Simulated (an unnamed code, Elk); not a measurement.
Band table of InSb

```
In Sb
1.0
     5.35700    0.00000    0.00000
     0.00000    5.71200    0.00000
     0.00000    0.00000    3.06300
In Sb
2 2
Cartesian
  0.0000 0.0000 0.0000
  2.6785 2.8560 0.0000
  2.6785 0.0000 2.5576
  0.0000 2.8560 0.5054
```

Atom numbers follow the list: In1, In2, Sb3, Sb4.

The cell comes from COD entry 1525500, which wasn't checked; take it as a given geometry.

No spin–orbit coupling, which matters for the heavy atoms here.

Theory: DFT, PBE, all-electron APW+lo, Dirac cores, scalar-relativistic bands in Elk 11.2.3 with local patches.

Sampling and basis: a Γ-centred 6×5×9 k mesh, Fermi–Dirac smearing of 0.0272 eV, R·Kmax = 8 on the mean sphere radius, lmax = 10, no spin polarisation; the unnamed code's LAPW agrees with Elk's plain run of this crystal in finding no gap (where the two part, Elk's levels and gaps are left out).

Path points, in fractions of the reciprocal vectors: Γ (0.000, 0.000, 0.000), X (0.500, 0.000, 0.000), S (0.500, 0.500, 0.000), Y (0.000, 0.500, 0.000), Z (0.000, 0.000, 0.500), U (0.500, 0.000, 0.500), R (0.500, 0.500, 0.500), T (0.000, 0.500, 0.500). Levels in eV from the Fermi level; bands 17 to 42, counted from the lowest band of the run. The gap is zero.

```
# k(1/Å) point b17 b18 b19 b20 b21 b22 b23 b24 b25 b26 b27 b28 b29 b30 b31 b32 b33 b34 b35 b36 b37 b38 b39 b40 b41 b42
0.000 Γ -15.23 -15.20 -15.07 -14.87 -14.84 -14.72 -14.68 -14.66 -14.63 -14.61 -12.68 -9.62 -5.80 -5.75 -5.72 -2.91 -2.58 -2.16 3.14 4.36 4.39 6.42 7.52 8.84 9.37 9.75
0.045 - -15.23 -15.20 -15.07 -14.86 -14.84 -14.72 -14.68 -14.66 -14.63 -14.61 -12.67 -9.63 -6.08 -5.79 -5.35 -3.21 -2.26 -2.19 3.17 4.36 4.39 6.43 7.51 8.65 9.41 9.76
0.090 - -15.23 -15.20 -15.07 -14.86 -14.84 -14.72 -14.67 -14.66 -14.63 -14.60 -12.65 -9.68 -6.38 -5.77 -4.93 -3.60 -2.26 -1.81 3.28 4.37 4.41 6.47 7.48 8.22 9.48 9.76
0.135 - -15.22 -15.19 -15.07 -14.86 -14.85 -14.72 -14.67 -14.66 -14.63 -14.60 -12.62 -9.75 -6.64 -5.72 -4.49 -3.99 -2.38 -1.32 3.44 4.38 4.42 6.53 7.44 7.69 9.53 9.67
0.180 - -15.20 -15.19 -15.07 -14.86 -14.85 -14.72 -14.67 -14.66 -14.63 -14.60 -12.58 -9.86 -6.85 -5.66 -4.36 -4.02 -2.53 -0.82 3.66 4.39 4.45 6.62 7.09 7.39 9.47 9.61
0.226 - -15.19 -15.18 -15.07 -14.86 -14.86 -14.73 -14.67 -14.66 -14.63 -14.61 -12.52 -9.99 -7.00 -5.58 -4.70 -3.52 -2.71 -0.30 3.92 4.41 4.47 6.45 6.74 7.32 9.24 9.48
0.271 - -15.17 -15.17 -15.07 -14.87 -14.85 -14.74 -14.67 -14.66 -14.62 -14.61 -12.45 -10.15 -7.10 -5.49 -5.03 -3.01 -2.91 0.24 4.22 4.42 4.50 5.81 6.89 7.25 8.99 9.18
0.316 - -15.17 -15.16 -15.07 -14.88 -14.85 -14.75 -14.67 -14.66 -14.62 -14.61 -12.36 -10.34 -7.15 -5.37 -5.34 -3.12 -2.47 0.79 4.42 4.53 4.55 5.18 7.06 7.16 8.72 8.75
0.361 - -15.16 -15.14 -15.07 -14.89 -14.84 -14.76 -14.67 -14.66 -14.62 -14.61 -12.26 -10.53 -7.16 -5.62 -5.25 -3.34 -1.92 1.34 4.27 4.56 4.70 4.90 7.02 7.27 8.18 8.51
0.406 - -15.15 -15.13 -15.06 -14.91 -14.84 -14.77 -14.67 -14.66 -14.62 -14.61 -12.14 -10.74 -7.13 -5.88 -5.10 -3.56 -1.35 1.89 3.76 4.59 4.60 5.26 6.75 7.50 7.79 8.18
0.451 - -15.14 -15.12 -15.05 -14.92 -14.83 -14.78 -14.67 -14.66 -14.62 -14.61 -12.01 -10.95 -7.06 -6.12 -4.95 -3.78 -0.77 2.35 3.26 4.60 4.61 5.63 6.30 7.60 7.77 7.83
0.496 - -15.14 -15.12 -15.03 -14.94 -14.82 -14.79 -14.67 -14.66 -14.62 -14.61 -11.86 -11.15 -6.97 -6.34 -4.78 -3.99 -0.17 2.22 3.35 4.61 4.63 5.74 6.01 7.48 7.55 7.91
0.541 - -15.13 -15.12 -15.01 -14.96 -14.81 -14.80 -14.67 -14.66 -14.62 -14.61 -11.70 -11.34 -6.85 -6.53 -4.60 -4.20 0.44 1.66 3.86 4.59 4.66 5.16 6.38 7.12 7.58 7.77
0.586 X -15.12 -15.12 -14.98 -14.98 -14.81 -14.81 -14.66 -14.66 -14.62 -14.62 -11.53 -11.53 -6.70 -6.70 -4.41 -4.41 1.05 1.05 4.39 4.39 4.74 4.74 6.75 6.75 7.65 7.65
0.632 - -15.12 -15.12 -14.98 -14.98 -14.80 -14.80 -14.66 -14.66 -14.62 -14.62 -11.53 -11.53 -6.76 -6.76 -4.33 -4.33 1.06 1.06 4.36 4.36 4.72 4.72 6.75 6.75 7.65 7.65
0.678 - -15.12 -15.12 -14.98 -14.98 -14.80 -14.80 -14.66 -14.66 -14.62 -14.62 -11.51 -11.51 -6.91 -6.91 -4.12 -4.12 1.09 1.09 4.26 4.26 4.69 4.69 6.69 6.69 7.64 7.64
0.724 - -15.12 -15.12 -14.98 -14.98 -14.80 -14.80 -14.67 -14.67 -14.62 -14.62 -11.49 -11.49 -7.12 -7.12 -3.82 -3.82 1.13 1.13 4.09 4.09 4.67 4.67 6.48 6.48 7.64 7.64
0.770 - -15.12 -15.12 -14.97 -14.97 -14.80 -14.80 -14.67 -14.67 -14.61 -14.61 -11.47 -11.47 -7.35 -7.35 -3.45 -3.45 1.19 1.19 3.87 3.87 4.67 4.67 6.10 6.10 7.67 7.67
0.816 - -15.12 -15.12 -14.97 -14.97 -14.81 -14.81 -14.67 -14.67 -14.61 -14.61 -11.43 -11.43 -7.58 -7.58 -3.04 -3.04 1.26 1.26 3.62 3.62 4.67 4.67 5.61 5.61 7.72 7.72
0.861 - -15.12 -15.12 -14.97 -14.97 -14.81 -14.81 -14.67 -14.67 -14.61 -14.61 -11.40 -11.40 -7.81 -7.81 -2.61 -2.61 1.34 1.34 3.36 3.36 4.68 4.68 5.09 5.09 7.78 7.78
0.907 - -15.12 -15.12 -14.96 -14.96 -14.80 -14.80 -14.67 -14.67 -14.61 -14.61 -11.36 -11.36 -8.01 -8.01 -2.16 -2.16 1.44 1.44 3.08 3.08 4.57 4.57 4.68 4.68 7.84 7.84
0.953 - -15.12 -15.12 -14.96 -14.96 -14.81 -14.81 -14.67 -14.67 -14.61 -14.61 -11.32 -11.32 -8.19 -8.19 -1.71 -1.71 1.53 1.53 2.81 2.81 4.08 4.08 4.69 4.69 7.90 7.90
0.999 - -15.13 -15.13 -14.95 -14.95 -14.81 -14.81 -14.67 -14.67 -14.61 -14.61 -11.28 -11.28 -8.34 -8.34 -1.26 -1.26 1.60 1.60 2.56 2.56 3.63 3.63 4.70 4.70 7.95 7.95
1.045 - -15.13 -15.13 -14.95 -14.95 -14.81 -14.81 -14.67 -14.67 -14.61 -14.61 -11.25 -11.25 -8.45 -8.45 -0.84 -0.84 1.58 1.58 2.42 2.42 3.25 3.25 4.71 4.71 8.00 8.00
1.091 - -15.12 -15.12 -14.95 -14.95 -14.81 -14.81 -14.67 -14.67 -14.61 -14.61 -11.23 -11.23 -8.51 -8.51 -0.52 -0.52 1.46 1.46 2.43 2.43 2.96 2.96 4.71 4.71 8.04 8.04
1.136 S -15.12 -15.12 -14.94 -14.94 -14.81 -14.81 -14.67 -14.67 -14.61 -14.61 -11.23 -11.23 -8.54 -8.54 -0.39 -0.39 1.38 1.38 2.49 2.49 2.82 2.82 4.71 4.71 8.05 8.05
1.182 - -15.12 -15.12 -14.94 -14.94 -14.81 -14.81 -14.67 -14.67 -14.61 -14.61 -11.23 -11.23 -8.51 -8.51 -0.44 -0.44 1.39 1.39 2.16 2.16 3.23 3.23 4.71 4.71 8.04 8.04
1.227 - -15.13 -15.13 -14.95 -14.95 -14.81 -14.81 -14.67 -14.67 -14.61 -14.61 -11.26 -11.26 -8.44 -8.44 -0.60 -0.60 1.32 1.32 1.88 1.88 3.79 3.79 4.71 4.71 8.00 8.00
1.272 - -15.13 -15.13 -14.95 -14.95 -14.81 -14.81 -14.67 -14.67 -14.61 -14.61 -11.29 -11.29 -8.32 -8.32 -0.84 -0.84 1.05 1.05 1.91 1.91 4.37 4.37 4.72 4.72 7.94 7.94
1.317 - -15.13 -15.13 -14.96 -14.96 -14.80 -14.80 -14.67 -14.67 -14.61 -14.61 -11.33 -11.33 -8.15 -8.15 -1.16 -1.16 0.74 0.74 2.08 2.08 4.64 4.64 5.06 5.06 7.88 7.88
1.362 - -15.13 -15.13 -14.96 -14.96 -14.80 -14.80 -14.67 -14.67 -14.61 -14.61 -11.37 -11.37 -7.95 -7.95 -1.54 -1.54 0.48 0.48 2.30 2.30 4.65 4.65 5.66 5.66 7.81 7.81
1.407 - -15.14 -15.14 -14.97 -14.97 -14.80 -14.80 -14.67 -14.67 -14.61 -14.61 -11.42 -11.42 -7.72 -7.72 -1.97 -1.97 0.27 0.27 2.54 2.54 4.63 4.63 6.26 6.26 7.75 7.75
1.452 - -15.14 -15.14 -14.97 -14.97 -14.80 -14.80 -14.67 -14.67 -14.61 -14.61 -11.46 -11.46 -7.45 -7.45 -2.41 -2.41 0.10 0.10 2.79 2.79 4.62 4.62 6.81 6.81 7.68 7.68
1.497 - -15.15 -15.15 -14.98 -14.98 -14.80 -14.80 -14.67 -14.67 -14.61 -14.61 -11.50 -11.50 -7.17 -7.17 -2.86 -2.86 -0.03 -0.03 3.06 3.06 4.61 4.61 7.22 7.22 7.57 7.57
1.542 - -15.15 -15.15 -14.98 -14.98 -14.80 -14.80 -14.67 -14.67 -14.61 -14.61 -11.53 -11.53 -6.86 -6.86 -3.31 -3.31 -0.13 -0.13 3.31 3.31 4.59 4.59 7.27 7.27 7.50 7.50
1.588 - -15.16 -15.16 -14.98 -14.98 -14.80 -14.80 -14.67 -14.67 -14.61 -14.61 -11.55 -11.55 -6.54 -6.54 -3.74 -3.74 -0.21 -0.21 3.56 3.56 4.59 4.59 7.04 7.04 7.52 7.52
1.633 - -15.16 -15.16 -14.98 -14.98 -14.80 -14.80 -14.66 -14.66 -14.61 -14.61 -11.57 -11.57 -6.23 -6.23 -4.14 -4.14 -0.27 -0.27 3.76 3.76 4.58 4.58 6.80 6.80 7.52 7.52
1.678 - -15.16 -15.16 -14.99 -14.99 -14.79 -14.79 -14.66 -14.66 -14.61 -14.61 -11.59 -11.59 -5.96 -5.96 -4.45 -4.45 -0.30 -0.30 3.90 3.90 4.58 4.58 6.63 6.63 7.52 7.52
1.723 Y -15.16 -15.16 -14.99 -14.99 -14.79 -14.79 -14.66 -14.66 -14.61 -14.61 -11.59 -11.59 -5.84 -5.84 -4.59 -4.59 -0.31 -0.31 3.95 3.95 4.58 4.58 6.57 6.57 7.52 7.52
1.769 - -15.16 -15.16 -15.01 -14.97 -14.80 -14.78 -14.66 -14.66 -14.61 -14.61 -11.76 -11.40 -6.00 -5.67 -4.76 -4.42 -0.88 0.27 3.39 4.47 4.57 4.66 6.12 7.04 7.45 7.62
1.815 - -15.16 -15.16 -15.02 -14.95 -14.81 -14.78 -14.67 -14.66 -14.62 -14.61 -11.92 -11.21 -6.13 -5.47 -4.91 -4.24 -1.44 0.82 2.86 4.55 4.55 5.18 5.68 7.42 7.52 7.75
1.860 - -15.17 -15.17 -15.04 -14.93 -14.82 -14.77 -14.67 -14.66 -14.62 -14.61 -12.06 -11.00 -6.24 -5.25 -5.06 -4.05 -1.99 1.27 2.46 4.53 4.55 5.27 5.77 7.42 7.90 8.02
1.906 - -15.17 -15.17 -15.05 -14.91 -14.83 -14.76 -14.67 -14.66 -14.62 -14.61 -12.19 -10.79 -6.33 -5.19 -5.02 -3.87 -2.52 1.27 2.52 4.51 4.53 4.87 6.33 7.48 8.07 8.52
1.952 - -15.18 -15.18 -15.05 -14.90 -14.84 -14.75 -14.67 -14.66 -14.62 -14.61 -12.31 -10.58 -6.39 -5.31 -4.76 -3.69 -3.03 0.88 3.00 4.48 4.51 4.51 6.81 7.65 8.27 9.02
1.998 - -15.19 -15.18 -15.06 -14.88 -14.85 -14.74 -14.67 -14.66 -14.62 -14.61 -12.41 -10.37 -6.42 -5.42 -4.48 -3.51 -3.51 0.40 3.58 4.18 4.47 4.49 7.11 8.01 8.47 9.22
2.044 - -15.20 -15.19 -15.06 -14.87 -14.85 -14.73 -14.67 -14.66 -14.63 -14.61 -12.49 -10.17 -6.42 -5.51 -4.18 -3.97 -3.35 -0.09 3.88 4.14 4.46 4.49 7.26 8.52 8.68 9.10
2.090 - -15.21 -15.19 -15.07 -14.86 -14.86 -14.73 -14.68 -14.66 -14.63 -14.61 -12.56 -9.99 -6.39 -5.58 -4.41 -3.87 -3.21 -0.57 3.63 4.36 4.44 4.86 7.36 8.89 9.01 9.05
2.135 - -15.22 -15.20 -15.07 -14.86 -14.85 -14.72 -14.68 -14.66 -14.63 -14.61 -12.61 -9.84 -6.31 -5.64 -4.81 -3.53 -3.08 -1.04 3.42 4.37 4.42 5.41 7.42 8.94 9.08 9.55
2.181 - -15.23 -15.20 -15.07 -14.86 -14.85 -14.72 -14.68 -14.66 -14.63 -14.60 -12.65 -9.72 -6.18 -5.68 -5.17 -3.18 -2.99 -1.49 3.27 4.36 4.40 5.91 7.48 8.88 9.23 9.97
2.227 - -15.23 -15.20 -15.07 -14.86 -14.84 -14.72 -14.68 -14.66 -14.63 -14.61 -12.67 -9.64 -6.01 -5.71 -5.50 -2.93 -2.82 -1.90 3.17 4.36 4.39 6.28 7.51 8.85 9.33 9.84
2.273 Γ -15.23 -15.20 -15.07 -14.87 -14.84 -14.72 -14.68 -14.66 -14.63 -14.61 -12.68 -9.62 -5.80 -5.75 -5.72 -2.91 -2.58 -2.16 3.14 4.36 4.39 6.42 7.52 8.84 9.37 9.75
2.320 - -15.23 -15.20 -15.07 -14.87 -14.84 -14.72 -14.68 -14.66 -14.63 -14.61 -12.67 -9.61 -5.79 -5.74 -5.71 -2.90 -2.57 -2.16 3.14 3.91 4.67 6.42 7.55 8.83 9.38 9.77
2.366 - -15.23 -15.19 -15.06 -14.86 -14.84 -14.72 -14.68 -14.66 -14.63 -14.61 -12.64 -9.59 -5.77 -5.72 -5.68 -2.88 -2.55 -2.13 3.16 3.35 4.70 6.44 7.71 8.81 9.24 9.95
2.413 - -15.22 -15.18 -15.04 -14.86 -14.84 -14.71 -14.69 -14.67 -14.64 -14.62 -12.60 -9.56 -5.73 -5.68 -5.64 -2.84 -2.51 -2.09 2.75 3.20 4.47 6.46 8.03 8.73 8.88 9.91
2.459 - -15.22 -15.17 -15.02 -14.86 -14.84 -14.71 -14.70 -14.68 -14.65 -14.63 -12.54 -9.51 -5.66 -5.62 -5.58 -2.78 -2.46 -2.04 2.14 3.24 4.07 6.48 8.34 8.46 8.56 9.37
2.506 - -15.21 -15.14 -15.00 -14.86 -14.83 -14.71 -14.71 -14.69 -14.66 -14.64 -12.46 -9.45 -5.59 -5.55 -5.50 -2.71 -2.40 -1.97 1.52 3.30 3.57 6.49 7.82 8.26 8.75 8.86
2.553 - -15.20 -15.12 -14.97 -14.86 -14.83 -14.72 -14.71 -14.70 -14.67 -14.65 -12.37 -9.37 -5.49 -5.46 -5.41 -2.62 -2.32 -1.88 0.90 3.03 3.38 6.47 7.23 7.84 8.42 8.88
2.599 - -15.19 -15.09 -14.94 -14.86 -14.83 -14.74 -14.71 -14.71 -14.69 -14.66 -12.25 -9.28 -5.38 -5.36 -5.30 -2.52 -2.23 -1.79 0.29 2.46 3.47 6.37 6.62 7.38 8.09 8.73
2.646 - -15.18 -15.07 -14.90 -14.85 -14.82 -14.76 -14.73 -14.71 -14.71 -14.68 -12.12 -9.18 -5.26 -5.24 -5.18 -2.41 -2.13 -1.68 -0.30 1.89 3.57 6.00 6.16 6.89 7.90 8.38
2.692 - -15.17 -15.04 -14.87 -14.85 -14.82 -14.78 -14.75 -14.72 -14.70 -14.69 -11.98 -9.07 -5.12 -5.10 -5.04 -2.29 -2.01 -1.56 -0.88 1.33 3.68 5.39 5.85 6.41 7.86 7.91
2.739 - -15.15 -15.00 -14.85 -14.83 -14.81 -14.80 -14.77 -14.74 -14.71 -14.70 -11.82 -8.94 -4.97 -4.94 -4.89 -2.16 -1.91 -1.43 -1.42 0.78 3.81 4.78 5.48 5.94 7.40 7.91
2.786 - -15.14 -14.97 -14.84 -14.82 -14.80 -14.78 -14.78 -14.76 -14.73 -14.70 -11.64 -8.80 -4.81 -4.77 -4.73 -2.09 -2.02 -1.65 -1.30 0.24 3.95 4.18 5.08 5.48 6.86 8.01
2.832 - -15.13 -14.95 -14.84 -14.83 -14.80 -14.79 -14.78 -14.74 -14.74 -14.70 -11.45 -8.65 -4.64 -4.57 -4.56 -2.58 -1.87 -1.56 -1.16 -0.25 3.60 4.11 4.69 5.05 6.31 7.99
2.879 - -15.12 -14.92 -14.85 -14.84 -14.82 -14.80 -14.78 -14.76 -14.70 -14.70 -11.24 -8.49 -4.46 -4.38 -4.37 -3.07 -1.73 -1.51 -1.03 -0.63 3.03 4.27 4.31 4.64 5.76 7.56
2.926 - -15.11 -14.90 -14.87 -14.84 -14.84 -14.82 -14.78 -14.77 -14.70 -14.66 -11.02 -8.33 -4.27 -4.20 -4.15 -3.53 -1.68 -1.59 -0.90 -0.76 2.47 3.96 4.26 4.46 5.22 7.15
2.972 - -15.10 -14.89 -14.88 -14.85 -14.83 -14.83 -14.79 -14.75 -14.69 -14.63 -10.79 -8.17 -4.08 -4.07 -4.01 -3.79 -2.05 -1.45 -0.79 -0.64 1.93 3.64 3.92 4.66 4.70 6.76
3.019 - -15.09 -14.90 -14.87 -14.86 -14.85 -14.83 -14.80 -14.73 -14.69 -14.59 -10.56 -8.02 -4.40 -3.89 -3.83 -3.59 -2.46 -1.33 -0.69 -0.43 1.41 3.37 3.61 4.18 4.87 6.41
3.065 - -15.08 -14.91 -14.88 -14.86 -14.86 -14.83 -14.82 -14.72 -14.69 -14.56 -10.32 -7.89 -4.72 -3.71 -3.66 -3.31 -2.88 -1.22 -0.62 -0.18 0.91 3.15 3.35 3.69 5.09 6.09
3.112 - -15.07 -14.92 -14.89 -14.87 -14.86 -14.83 -14.83 -14.70 -14.69 -14.54 -10.08 -7.80 -4.97 -3.54 -3.50 -3.28 -3.01 -1.14 -0.57 0.10 0.43 2.98 3.13 3.21 5.33 5.81
3.159 - -15.07 -14.93 -14.90 -14.88 -14.85 -14.83 -14.83 -14.69 -14.69 -14.52 -9.85 -7.76 -5.12 -3.63 -3.40 -3.36 -2.70 -1.08 -0.55 -0.03 0.42 2.75 2.86 2.97 5.58 5.58
3.205 - -15.07 -14.94 -14.90 -14.89 -14.85 -14.84 -14.82 -14.69 -14.68 -14.50 -9.66 -7.76 -5.18 -3.94 -3.28 -3.25 -2.39 -1.04 -0.55 -0.44 0.74 2.31 2.79 2.85 5.41 5.68
3.252 - -15.06 -14.94 -14.91 -14.89 -14.85 -14.84 -14.82 -14.68 -14.67 -14.49 -9.52 -7.79 -5.18 -4.16 -3.20 -3.18 -2.12 -1.02 -0.77 -0.55 1.09 1.90 2.75 2.79 5.30 5.57
3.299 Z -15.06 -14.94 -14.91 -14.89 -14.85 -14.84 -14.82 -14.68 -14.67 -14.49 -9.47 -7.80 -5.16 -4.24 -3.18 -3.16 -1.99 -1.01 -0.92 -0.55 1.37 1.60 2.74 2.77 5.27 5.53
3.344 - -15.06 -14.94 -14.91 -14.89 -14.85 -14.84 -14.82 -14.68 -14.67 -14.49 -9.47 -7.80 -5.18 -4.25 -3.22 -3.17 -1.89 -1.19 -0.79 -0.56 1.33 1.62 2.72 2.85 5.31 5.45
3.389 - -15.06 -14.95 -14.91 -14.89 -14.85 -14.84 -14.82 -14.69 -14.67 -14.49 -9.45 -7.81 -5.22 -4.25 -3.35 -3.14 -1.62 -1.43 -0.70 -0.59 1.23 1.68 2.68 3.08 5.24 5.45
3.434 - -15.05 -14.95 -14.91 -14.89 -14.85 -14.84 -14.82 -14.69 -14.66 -14.49 -9.43 -7.81 -5.29 -4.27 -3.48 -3.10 -1.67 -1.26 -0.71 -0.63 1.08 1.83 2.62 3.40 4.99 5.66
3.479 - -15.04 -14.95 -14.91 -14.89 -14.85 -14.85 -14.82 -14.70 -14.66 -14.50 -9.40 -7.83 -5.38 -4.30 -3.58 -3.05 -1.90 -0.87 -0.80 -0.70 0.91 2.09 2.56 3.78 4.73 5.93
3.524 - -15.04 -14.95 -14.91 -14.89 -14.85 -14.85 -14.82 -14.70 -14.65 -14.50 -9.35 -7.85 -5.47 -4.35 -3.63 -2.97 -2.09 -0.94 -0.78 -0.46 0.74 2.42 2.50 4.21 4.46 6.23
3.569 - -15.02 -14.95 -14.92 -14.88 -14.85 -14.85 -14.81 -14.71 -14.65 -14.51 -9.30 -7.89 -5.55 -4.42 -3.65 -2.88 -2.26 -1.09 -0.88 -0.16 0.69 2.46 2.81 4.21 4.67 6.56
3.614 - -15.01 -14.95 -14.92 -14.88 -14.86 -14.85 -14.81 -14.72 -14.64 -14.51 -9.23 -7.96 -5.62 -4.51 -3.64 -2.78 -2.40 -1.24 -1.00 -0.13 0.93 2.44 3.23 3.96 5.15 6.88
3.659 - -15.00 -14.95 -14.92 -14.88 -14.86 -14.86 -14.80 -14.73 -14.63 -14.52 -9.15 -8.04 -5.65 -4.63 -3.59 -2.67 -2.51 -1.37 -1.13 -0.28 1.38 2.45 3.67 3.73 5.64 7.17
3.705 - -14.99 -14.95 -14.92 -14.88 -14.87 -14.86 -14.80 -14.73 -14.62 -14.53 -9.07 -8.13 -5.64 -4.76 -3.53 -2.62 -2.54 -1.44 -1.28 -0.48 1.90 2.47 3.52 4.10 6.11 7.38
3.750 - -14.97 -14.95 -14.92 -14.88 -14.88 -14.86 -14.79 -14.74 -14.61 -14.54 -8.97 -8.25 -5.61 -4.90 -3.44 -2.73 -2.40 -1.47 -1.44 -0.69 2.45 2.53 3.32 4.49 6.35 7.18
3.795 - -14.96 -14.95 -14.92 -14.89 -14.88 -14.86 -14.78 -14.75 -14.60 -14.55 -8.86 -8.37 -5.54 -5.05 -3.34 -2.85 -2.25 -1.60 -1.43 -0.88 2.61 3.02 3.14 4.72 6.20 7.25
3.840 - -14.96 -14.95 -14.92 -14.90 -14.87 -14.87 -14.78 -14.76 -14.58 -14.56 -8.75 -8.50 -5.44 -5.19 -3.23 -2.98 -2.10 -1.77 -1.35 -1.07 2.71 2.98 3.59 4.57 6.25 6.93
3.885 U -14.95 -14.95 -14.91 -14.91 -14.87 -14.87 -14.77 -14.77 -14.57 -14.57 -8.62 -8.62 -5.33 -5.33 -3.11 -3.11 -1.93 -1.93 -1.22 -1.22 2.83 2.83 4.13 4.13 6.56 6.56
3.931 - -14.95 -14.95 -14.91 -14.91 -14.87 -14.87 -14.77 -14.77 -14.57 -14.57 -8.62 -8.62 -5.32 -5.32 -3.19 -3.19 -1.90 -1.90 -1.18 -1.18 2.87 2.87 4.14 4.14 6.55 6.55
3.977 - -14.95 -14.95 -14.91 -14.91 -14.87 -14.87 -14.77 -14.77 -14.57 -14.57 -8.61 -8.61 -5.30 -5.30 -3.38 -3.38 -1.86 -1.86 -1.04 -1.04 2.98 2.98 4.17 4.17 6.53 6.53
4.022 - -14.95 -14.95 -14.91 -14.91 -14.86 -14.86 -14.77 -14.77 -14.57 -14.57 -8.60 -8.60 -5.27 -5.27 -3.61 -3.61 -1.90 -1.90 -0.76 -0.76 3.15 3.15 4.21 4.21 6.49 6.49
4.068 - -14.95 -14.95 -14.91 -14.91 -14.86 -14.86 -14.77 -14.77 -14.56 -14.56 -8.59 -8.59 -5.24 -5.24 -3.85 -3.85 -2.00 -2.00 -0.41 -0.41 3.37 3.37 4.26 4.26 6.43 6.43
4.114 - -14.95 -14.95 -14.91 -14.91 -14.86 -14.86 -14.78 -14.78 -14.56 -14.56 -8.57 -8.57 -5.20 -5.20 -4.07 -4.07 -2.15 -2.15 0.00 0.00 3.63 3.63 4.34 4.34 6.33 6.33
4.160 - -14.95 -14.95 -14.91 -14.91 -14.86 -14.86 -14.78 -14.78 -14.55 -14.55 -8.55 -8.55 -5.16 -5.16 -4.26 -4.26 -2.31 -2.31 0.44 0.44 3.90 3.90 4.43 4.43 6.21 6.21
4.206 - -14.95 -14.95 -14.91 -14.91 -14.86 -14.86 -14.78 -14.78 -14.55 -14.55 -8.53 -8.53 -5.13 -5.13 -4.41 -4.41 -2.47 -2.47 0.89 0.89 4.17 4.17 4.53 4.53 6.06 6.06
4.252 - -14.96 -14.96 -14.91 -14.91 -14.86 -14.86 -14.78 -14.78 -14.55 -14.55 -8.51 -8.51 -5.13 -5.13 -4.50 -4.50 -2.62 -2.62 1.35 1.35 4.39 4.39 4.64 4.64 5.91 5.91
4.298 - -14.96 -14.96 -14.91 -14.91 -14.85 -14.85 -14.78 -14.78 -14.54 -14.54 -8.49 -8.49 -5.15 -5.15 -4.54 -4.54 -2.76 -2.76 1.79 1.79 4.51 4.51 4.77 4.77 5.77 5.77
4.343 - -14.96 -14.96 -14.91 -14.91 -14.85 -14.85 -14.79 -14.79 -14.54 -14.54 -8.47 -8.47 -5.18 -5.18 -4.54 -4.54 -2.87 -2.87 2.21 2.21 4.47 4.47 4.92 4.92 5.64 5.64
4.389 - -14.96 -14.96 -14.91 -14.91 -14.85 -14.85 -14.79 -14.79 -14.54 -14.54 -8.46 -8.46 -5.21 -5.21 -4.53 -4.53 -2.94 -2.94 2.53 2.53 4.34 4.34 5.06 5.06 5.52 5.52
4.435 R -14.96 -14.96 -14.91 -14.91 -14.85 -14.85 -14.79 -14.79 -14.54 -14.54 -8.46 -8.46 -5.22 -5.22 -4.53 -4.53 -2.96 -2.96 2.67 2.67 4.27 4.27 5.13 5.13 5.45 5.45
4.484 - -14.96 -14.96 -14.91 -14.91 -14.85 -14.85 -14.79 -14.79 -14.54 -14.54 -8.46 -8.46 -5.20 -5.20 -4.55 -4.55 -2.93 -2.93 2.61 2.61 4.24 4.24 4.93 4.93 5.63 5.63
4.533 - -14.96 -14.96 -14.92 -14.92 -14.85 -14.85 -14.78 -14.78 -14.54 -14.54 -8.48 -8.48 -5.15 -5.15 -4.59 -4.59 -2.82 -2.82 2.46 2.46 4.07 4.07 4.79 4.79 5.74 5.74
4.582 - -14.95 -14.95 -14.92 -14.92 -14.85 -14.85 -14.78 -14.78 -14.54 -14.54 -8.50 -8.50 -5.08 -5.08 -4.62 -4.62 -2.67 -2.67 2.20 2.20 3.77 3.77 4.84 4.84 5.65 5.65
4.630 - -14.95 -14.95 -14.92 -14.92 -14.85 -14.85 -14.78 -14.78 -14.54 -14.54 -8.52 -8.52 -5.06 -5.06 -4.59 -4.59 -2.48 -2.48 1.85 1.85 3.49 3.49 4.96 4.96 5.39 5.39
4.679 - -14.95 -14.95 -14.93 -14.93 -14.86 -14.86 -14.78 -14.78 -14.55 -14.55 -8.55 -8.55 -5.09 -5.09 -4.45 -4.45 -2.27 -2.27 1.43 1.43 3.25 3.25 4.96 4.96 5.19 5.19
4.728 - -14.94 -14.94 -14.93 -14.93 -14.86 -14.86 -14.77 -14.77 -14.55 -14.55 -8.58 -8.58 -5.16 -5.16 -4.24 -4.24 -2.06 -2.06 0.97 0.97 3.08 3.08 4.63 4.63 5.27 5.27
4.777 - -14.94 -14.94 -14.93 -14.93 -14.86 -14.86 -14.77 -14.77 -14.56 -14.56 -8.60 -8.60 -5.24 -5.24 -3.98 -3.98 -1.85 -1.85 0.50 0.50 2.94 2.94 4.27 4.27 5.37 5.37
4.826 - -14.95 -14.95 -14.93 -14.93 -14.86 -14.86 -14.77 -14.77 -14.56 -14.56 -8.63 -8.63 -5.30 -5.30 -3.68 -3.68 -1.67 -1.67 0.05 0.05 2.85 2.85 3.92 3.92 5.43 5.43
4.875 - -14.95 -14.95 -14.93 -14.93 -14.87 -14.87 -14.77 -14.77 -14.57 -14.57 -8.65 -8.65 -5.36 -5.36 -3.35 -3.35 -1.57 -1.57 -0.34 -0.34 2.79 2.79 3.61 3.61 5.47 5.47
4.924 - -14.95 -14.95 -14.93 -14.93 -14.87 -14.87 -14.77 -14.77 -14.57 -14.57 -8.66 -8.66 -5.40 -5.40 -2.99 -2.99 -1.63 -1.63 -0.60 -0.60 2.76 2.76 3.35 3.35 5.49 5.49
4.973 - -14.95 -14.95 -14.93 -14.93 -14.87 -14.87 -14.76 -14.76 -14.57 -14.57 -8.67 -8.67 -5.43 -5.43 -2.61 -2.61 -1.87 -1.87 -0.69 -0.69 2.76 2.76 3.17 3.17 5.50 5.50
5.021 T -14.95 -14.95 -14.93 -14.93 -14.87 -14.87 -14.76 -14.76 -14.57 -14.57 -8.67 -8.67 -5.43 -5.43 -2.29 -2.29 -2.17 -2.17 -0.70 -0.70 2.77 2.77 3.10 3.10 5.51 5.51
```

Wall-clock times with 4 atoms in the input: unnamed code, 2.7 min on one thread (processor not recorded). The unnamed code was a development build.
